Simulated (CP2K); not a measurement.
Input of a CP2K 2026.2 run:

The input nbb2_scf.inp:

```
&GLOBAL
  PROJECT nbb2_scf
  RUN_TYPE ENERGY_FORCE
  PRINT_LEVEL LOW
&END GLOBAL
&FORCE_EVAL
  METHOD QS
  STRESS_TENSOR ANALYTICAL
  &DFT
    BASIS_SET_FILE_NAME BASIS_MOLOPT
    POTENTIAL_FILE_NAME GTH_POTENTIALS
    &MGRID
      CUTOFF 450
      REL_CUTOFF 60
      NGRIDS 5
    &END MGRID
    &QS
      METHOD GPW
      EPS_DEFAULT 1.0E-10
    &END QS
    &KPOINTS
      SCHEME MONKHORST-PACK 10 10 8
      GAMMA_CENTERED T
      SYMMETRY T
      SYMMETRY_BACKEND SPGLIB
    &END KPOINTS
    &SCF
      SCF_GUESS ATOMIC
      EPS_SCF 1.0E-6
      MAX_SCF 100
      ADDED_MOS 15
      CHOLESKY OFF
      EPS_EIGVAL 1.0E-7
      &DIAGONALIZATION ON
        ALGORITHM STANDARD
      &END DIAGONALIZATION
      &MIXING ON
        METHOD BROYDEN_MIXING
        ALPHA 0.4
        BETA 1.5
        NBUFFER 8
      &END MIXING
      &SMEAR ON
        METHOD FERMI_DIRAC
        ELECTRONIC_TEMPERATURE 580.23
      &END SMEAR
    &END SCF
    &XC
      &XC_FUNCTIONAL
        &GGA_X_PBE
        &END GGA_X_PBE
        &GGA_C_PBE
        &END GGA_C_PBE
      &END XC_FUNCTIONAL
    &END XC
    &PRINT
      &KPOINTS ON
      &END KPOINTS
      &MULLIKEN ON
      &END MULLIKEN
      &MO ON
        ENERGIES T
        OCCUPATION_NUMBERS T
        &EACH
          QS_SCF 0
        &END EACH
        ADD_LAST NUMERIC
      &END MO
      &E_DENSITY_CUBE ON
        STRIDE 1
      &END E_DENSITY_CUBE
      &V_HARTREE_CUBE ON
        STRIDE 1
      &END V_HARTREE_CUBE
      &ELF_CUBE ON
        STRIDE 1
      &END ELF_CUBE
    &END PRINT
  &END DFT
  &SUBSYS
    &CELL
      A 3.0860000000 0.0000000000 0.0000000000
      B -1.5430000000 2.6725543961 0.0000000000
      C 0.0000000000 0.0000000000 3.3060000000
      PERIODIC XYZ
    &END CELL
    &COORD
      SCALED
      Nb  0.0000000000 0.0000000000 0.0000000000
      B   0.6666666667 0.3333333333 0.5000000000
      B   0.3333333333 0.6666666667 0.5000000000
    &END COORD
    &KIND Nb
      BASIS_SET DZVP-MOLOPT-SR-GTH-q13
      POTENTIAL GTH-PBE-q13
    &END KIND
    &KIND B
      BASIS_SET DZVP-MOLOPT-SR-GTH-q3
      POTENTIAL GTH-BLYP-q3
    &END KIND
    &PRINT
      &ATOMIC_COORDINATES ON
      &END ATOMIC_COORDINATES
      &CELL ON
      &END CELL
    &END PRINT
  &END SUBSYS
  &PRINT
    &FORCES ON
    &END FORCES
    &STRESS_TENSOR ON
    &END STRESS_TENSOR
  &END PRINT
&END FORCE_EVAL
```

Potentials or basis: GTH_POTENTIALS Nb GTH-PBE-q13, B GTH-BLYP-q3; DZVP-MOLOPT-SR-GTH basis.

Run with:

```sh
$ OMP_NUM_THREADS=1 cp2k.psmp -i nbb2_scf.inp -o nbb2_scf.out
```

(1) What does it give for the pressure?

(2) What does it give for the band gap on the k mesh?

## Answers

(1) 5.5 GPa.

(2) none (metal or under the smearing width).

Caveat: the potentials were made for another functional, which shifts forces and pressure; the basis of atomic orbitals isn't converged, which shifts pressures, moduli and gaps.

The PBE single point behind this (3 atoms in its input) took 2.5 min on one thread of Arm Neoverse V1. The host was shared with other jobs.
